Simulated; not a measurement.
# K3LuF6 in 6 trial structures

K3LuF6 was placed in 6 structures, taken from a database of computed structures, borrowed from other compounds or built from prototypes, and relaxed with PBEsol and then r2SCAN+rVV10, symmetry kept. Energies are static, from a final single point; gaps are the least over its mesh and special points. Computed values for non-magnetic cells; some structures come from databases, others from prototypes and may be hypothetical.

```tsv
start	ends in	volume (Å³/atom)	energy, r2SCAN+rVV10 (meV/atom)	gap, r2SCAN+rVV10 (eV)	shaken (PBEsol)
Na3AlF6 type (No. 148)	R-3	18.21	0	5.92	not tested
database cell Fm-3m (10 atoms)	Fm-3m	18.98	64	5.30	not tested
Li3ErBr6 type (No. 5)	C2	20.94	69	5.96	not tested
Na3YCl6 type (No. 148)	R-3	18.21	0	5.92	not tested
Na3GdBr6 type (No. 146)	R3	18.25	1	5.96	not tested
Cs3YF6 type (No. 139)	I4/mmm	20.93	125	4.55	not tested
```
Energies count from the lowest cell; the last column tells what a randomly displaced small cell does when relaxed without symmetry, which tests only the distortions that fit it.

The two lowest cells, from Na3AlF6 type (No. 148) and Na3GdBr6 type (No. 146), differ by 1 meV an atom, too little for a functional to decide. Other structures, not tried here, could lie lower.

The start from Na3YCl6 type (No. 148) relaxes into the same structure as Na3AlF6 type (No. 148).

The cells in order of energy (the first three):
- Na3AlF6 type (No. 148): R-3, 18.21 Å³ an atom. K has 6 F at 2.57 Å; K has 6 F at 2.60–2.86 Å; Lu has 6 F at 2.13 Å; F has 1 Lu at 2.13 Å and 3 K at 2.57–2.86 Å.
- Na3GdBr6 type (No. 146): R3, 18.25 Å³ an atom. K is surrounded by 6 F at 2.58–2.82 Å; K is surrounded by 6 F at 2.54–2.61 Å; K is surrounded by 6 F at 2.63–2.75 Å; Lu is surrounded by 6 F at 2.13–2.14 Å; F is surrounded by 1 Lu at 2.13 Å and 3 K at 2.61–2.82 Å; F is surrounded by 1 Lu at 2.14 Å and 3 K at 2.54–2.75 Å.
- database cell Fm-3m (10 atoms): Fm-3m, 18.98 Å³ an atom. K has 12 F at 3.23 Å; K has 6 F at 2.45 Å; Lu has 6 F at 2.11 Å; F has 1 Lu at 2.11 Å and 5 K at 2.45–3.23 Å.

The lowest symmetric cell:
```
CELL_PARAMETERS angstrom
3.22374 1.86123 5.05805
-3.22374 1.86123 5.05805
0.00000 -3.72246 5.05805
ATOMIC_POSITIONS crystal
K 0.00000 0.00000 0.00000
K 0.73292 0.73292 0.73292
K 0.26708 0.26708 0.26708
Lu 0.50000 0.50000 0.50000
F 0.70193 0.17328 0.37716
F 0.62284 0.29807 0.82672
F 0.82672 0.62284 0.29807
F 0.17328 0.37716 0.70193
F 0.37716 0.70193 0.17328
F 0.29807 0.82672 0.62284
```

The runs are scalar-relativistic, without spin-orbit coupling.

Wall-clock times with 10 atoms in the input: r2SCAN+rVV10 single point (6 runs), 22 to 89 s each; PBEsol relaxation (6 runs), 20 s to 2.8 min each; r2SCAN+rVV10 relaxation (6 runs), 68 s to 5.7 min each. They ran on 4 threads of various AMD EPYC, Arm Neoverse and Intel Xeon processors. Launch command: `dft run input.yaml --threads 4 --pin off --max-ram 4608MiB --backend cpu --events-out ev --progress --plain --runs-dir out`. The times give a sense of scale, and aren't a controlled comparison. The hosts were shared, and the program was a development build.
